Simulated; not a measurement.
**Structure relaxation of K2S3**

Method: DFT PBE, scalar-relativistic, plane waves, PAW.

The start is a database structure of K2S3, space group Cmc2_1 (No. 36).

Input of the last, converged step (default PAW datasets):

```yaml
crystal:
  lattice:
    - [3.6545, -4.957, 0.0]
    - [3.6545, 4.957, 0.0]
    - [0.0, 0.0, 7.473]
  atoms:
    - { symbol: K, position: [0.4268, 0.5732, 0.8371] }
    - { symbol: K, position: [0.5732, 0.4268, 0.3371] }
    - { symbol: K, position: [0.8943, 0.1057, 0.1145] }
    - { symbol: K, position: [0.1057, 0.8943, 0.6145] }
    - { symbol: S, position: [0.3873, 0.0663, 0.0] }
    - { symbol: S, position: [0.6127, 0.9337, 0.5] }
    - { symbol: S, position: [0.9337, 0.6127, 0.0] }
    - { symbol: S, position: [0.0663, 0.3873, 0.5] }
    - { symbol: S, position: [0.2059, 0.7941, 0.1577] }
    - { symbol: S, position: [0.7941, 0.2059, 0.6577] }
basis:
  ecutwfc: 420
kpoints:
  mp_grid: { grid: [6, 6, 4] }
hamiltonian:
  xc: pbe
scf:
  occupations: { method: gaussian, width: 0.02 }
output:
  forces: true
  stress: true
  eigenvalues: true
relax:
  adjacent_minimum: "off"
  f_tol: 0.01
  max_steps: 80
  cell: { stress_tol: 0.05 }
```

Launched as:

```bash
dft run input.yaml --threads 1 --pin off --max-ram 2560MiB --backend cpu --events-out ev --progress --plain --runs-dir out
```

It took 4.9 min on 1 thread of Arm Neoverse V2, with other jobs on the host, peak memory 0.66 GiB.

End of the output:

```
SCF converged after 5 iterations
Free energy (F): -11571.542031 eV
Harris-Foulkes:  -11571.542031 eV  (|F-HF|=1.46e-11)
Internal energy: -11571.542031 eV  (E = F + TS)
E sigma→0 (E₀):  -11571.542031 eV
Fermi energy:    4.620234 eV
--- Per-component energies (eV) ---
  E_band       = -492.674310
  E_kinetic    = 1657.232366
  E_local      = -3216.151498  (includes V_loc(G=0)·N_el)
  E_nonlocal   = 221.924167
  E_hartree    = 1087.060425
  E_xc         = -1124.030836
  E_vxc        = -1184.821208  (∫ρ·V_xc dr)
  E_paw        = -6728.767934  (= ΣΔE_a)
  E_vpaw       = -144.978980  (= ΣTr[D̂ρ^β])
  E_aug_tail   = -0.000005  (compensation charges beyond the density's cutoff)
  E_ewald      = -3468.808717
  E_smearing   =  0.000000  (= −TS)
  E_closure    = 0.000000  (closes the sum)
  Σ components = -11571.542031   (vs F -11571.542031, Δ=0.00e0)
--- Forces (eV/Å), atoms counted from 1 ---
  atom   1  K      0.00000000    -0.00157814    -0.00056025
  atom   2  K      0.00000000     0.00157814    -0.00056025
  atom   3  K      0.00000000     0.00890380    -0.00074024
  atom   4  K      0.00000000    -0.00890380    -0.00074024
  atom   5  S      0.00233442    -0.00052081     0.00191224
  atom   6  S     -0.00233442     0.00052081     0.00191224
  atom   7  S     -0.00233442    -0.00052081     0.00191224
  atom   8  S      0.00233442     0.00052081     0.00191224
  atom   9  S      0.00000000    -0.00618616    -0.00252435
  atom  10  S      0.00000000     0.00618616    -0.00252435
  max |Σ_I F_I| component: 7.07e-7 eV/Å
--- Stress (GPa, compression-positive) ---
       -0.006335       0.000000       0.000000
        0.000000       0.014011       0.000000
        0.000000       0.000000      -0.003485
  P = ⅓ Tr σ = 0.0014 GPa (0.014 kbar)
--- Relaxed structure (6 steps of the walk, 6 accepted, 1 SCFs on fresh bases) ---
  F+E_penalty+E_count = -11571.54203076 eV   max|allowed force component| = 8.904e-3 eV/Å   (the final SCF, on the basis selected at the relaxed cell)
  cell:  # Å, volume = 284.8665 Å³
    - [3.672322, -5.117706, 0.0]
    - [3.672322, 5.117706, 0.0]
    - [0.0, 0.0, 7.578710]
  atoms:
    - { symbol: K, position: [0.416358, 0.583642, 0.844098] }
    - { symbol: K, position: [0.583642, 0.416358, 0.344098] }
    - { symbol: K, position: [0.894389, 0.105611, 0.112119] }
    - { symbol: K, position: [0.105611, 0.894389, 0.612119] }
    - { symbol: S, position: [0.387018, 0.074215, -0.000716] }
    - { symbol: S, position: [0.612982, 0.925785, 0.499284] }
    - { symbol: S, position: [0.925785, 0.612982, -0.000716] }
    - { symbol: S, position: [0.074215, 0.387018, 0.499284] }
    - { symbol: S, position: [0.198979, 0.801021, 0.154516] }
    - { symbol: S, position: [0.801021, 0.198979, 0.654516] }
```

Absolute energies hang on the potentials; compare differences alone.

The result has space group Cmc2_1 (No. 36). K on Wyckoff site a (2 atoms of the primitive cell) is coordinated by 7 S at 3.24–3.37 Å and 1 K at 3.63 Å; K on Wyckoff site a (2 atoms of the primitive cell) is coordinated by 8 S at 3.13–3.60 Å and 1 K at 3.63 Å; S on Wyckoff site b (4 atoms of the primitive cell) has 1 S at 2.11 Å; S on Wyckoff site a (2 atoms of the primitive cell) has 2 S at 2.11 Å.

Against the elements it lies at -0.805 eV/atom. The zero of energy is the elements' standard structures at the same level; no fitted shifts are applied.

Symmetry constrained the relaxation, so the result can be a saddle point.